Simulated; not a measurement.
From the elastic tensor of SrCuSb to moduli and sound speeds

All numbers below come from an electronic-structure code, DFT PBEsol, scalar-relativistic, plane waves, PAW. Settings: 420 eV plane-wave cutoff, Γ-centred 9×9×4 mesh, Fermi-Dirac smearing of 0.15 eV. No spin polarisation.

The structure is hexagonal, space group P6_3/mmc (No. 194). The conventional cell has a = 4.456 Å, b = 4.456 Å, c = 8.792 Å, α = 90.00°, β = 90.00°, γ = 120.00°. Around Sr (site symmetry -3m) lie 6 Cu at 3.38 Å and 6 Sb at 3.38 Å. Cu (site symmetry -6m2) has 3 Sb at 2.57 Å as nearest neighbours. Sb (site symmetry -6m2) is surrounded by 3 Cu at 2.57 Å.

In a metal, frequencies and elastic constants depend on the k mesh and the smearing, soft modes and shear constants most. Spin–orbit coupling is left out, which matters for heavy elements. A semilocal functional can close a gap that the real compound has.

Relaxed-ion constants (GPa, on the Cartesian axes of the calculation):
C11 = 127.4, C12 = 39.9, C13 = 29.9, C22 = 127.4, C23 = 29.9, C33 = 64.7, C44 = 32.7, C55 = 32.7, C66 = 43.8 GPa; the others vanish.

Density 5.995 g/cm³; 6 atoms in 151.21 Å³.

The values that follow are for a polycrystal of randomly turned grains, by Hill's mean where one number stands.

With S = C⁻¹: B_V = (C11+C22+C33+2(C12+C13+C23))/9, G_V = (C11+C22+C33−C12−C13−C23+3(C44+C55+C66))/15, 1/B_R = S11+S22+S33+2(S12+S13+S23), 15/G_R = 4(S11+S22+S33−S12−S13−S23)+3(S44+S55+S66); Hill is their mean. Then v_l = √((B+4G/3)/ρ), v_t = √(G/ρ), v_m = [(2/v_t³+1/v_l³)/3]^(−1/3) and Θ = (ħ/k_B)·v_m·(6π²n/V)^(1/3) for n atoms in the volume V; E = 9BG/(3B+G), ν = (3B−2G)/(2(3B+G)) and A^U = 5G_V/G_R + B_V/B_R − 6.

```
Bulk modulus, Voigt / Reuss / Hill          : 57.6 / 51.0 / 54.3 GPa
Shear modulus, Voigt / Reuss / Hill         : 36.5 / 34.4 / 35.4 GPa
Young's modulus                             : 87 GPa
Poisson ratio                               : 0.232
Pugh ratio B/G                              : 1.53 (under 1.75, the rule of thumb for brittle)
Universal anisotropy index                  : 0.43
Longitudinal and transverse sound speeds    : 4117 and 2432 m/s
Debye temperature from the mean sound speed : 274 K
```

Whether SrCuSb exists in this form wasn't checked.

Cost: 1 run of about 5.4 core-minutes, on Intel Xeon 6975P-C (Granite Rapids) (shared hosts).